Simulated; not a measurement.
Two inputs for CuH6BrN2

Cell: a measured structure from the Crystallography Open Database (COD), its atoms then relaxed with PBE in this cell.

```cif
data_CuH6BrN2
_symmetry_space_group_name_H-M 'C2/c'
_symmetry_Int_Tables_number 15
_cell_length_a 6.6020
_cell_length_b 12.8790
_cell_length_c 5.8610
_cell_angle_alpha 90.000
_cell_angle_beta 114.910
_cell_angle_gamma 90.000
loop_
_atom_site_label
_atom_site_type_symbol
_atom_site_symmetry_multiplicity
_atom_site_Wyckoff_symbol
_atom_site_fract_x
_atom_site_fract_y
_atom_site_fract_z
Cu Cu 4 a 0.0000 0.0000 0.5000
H3 H 8 f 0.2940 0.8853 0.7877
H7 H 8 f 0.2731 0.8713 0.4952
H11 H 8 f 0.5957 0.3119 0.5889
Br Br 4 e 0.5000 0.1385 0.7500
N N 8 f 0.1823 0.8797 0.6009
```

One atom of each set is listed; the run and its k-mesh use a cell of 20 atoms with edges of 7.24, 7.24, 5.86 Å.

Reference run. The numbers come from a DFT calculation (PBE, plane waves and PAW, scalar-relativistic, 420 eV cutoff, Γ-centred 5×5×5 k-points, Fermi–Dirac smearing 0.02 eV).

Task: The input is changed as follows: `kpoints.mp_grid.grid`: [5, 5, 5] → [3, 3, 3]; `hamiltonian.hubbard`: not typed → {sites: [{species: Cu, l: d, u_eff: 6.0}], double_counting: fll}. What happens to V_zz (10²¹ V/m²) and η?

Result: 

```
site  V_zz reference  η reference  V_zz changed  η changed
  Cu           -9.69         0.35        -14.87       0.20
  H3            3.09         0.07          3.09       0.07
  H7            3.07         0.07          3.08       0.07
 H11            3.18         0.07          3.18       0.08
  Br            6.14         0.26          6.06       0.29
   N           -4.09         0.05         -4.14       0.05
```

The largest change of V_zz is on Cu, from -9.69 to -14.87. In per cent, |V_zz| changes by +53 on Cu, 0 on H, -1 on Br, +1 on N (all sites that start above 0.5). At these positions, which the reference run relaxed to, the changed run has forces up to 0.4 eV/Å, so its atoms aren't at their own equilibrium. In the changed run the k-mesh is coarser than the standard one, so its values aren't converged ones.

On the reference run: Semilocal functionals underestimate gradients at Cu(I) with two or three neighbours, in Cu₂O by a fifth to nearly a half. The lattice is static: at room temperature NH₃ may turn and average the couplings of its hydrogen. The entry's hydrogen positions were far off; the other atoms hardly move on relaxation.

Of two timed runs behind this (inputs of 20 atoms), the shorter took 14 s of wall time and the longer 2.3 min, on one thread of AMD EPYC 7R13 (Zen 3). Launch command: `dft run input.yaml --threads 1 --pin off --max-ram 3072MiB --backend cpu --events-out ev --progress --plain --runs-dir out`. The hosts were shared, so the times are rough. The program was a development build.
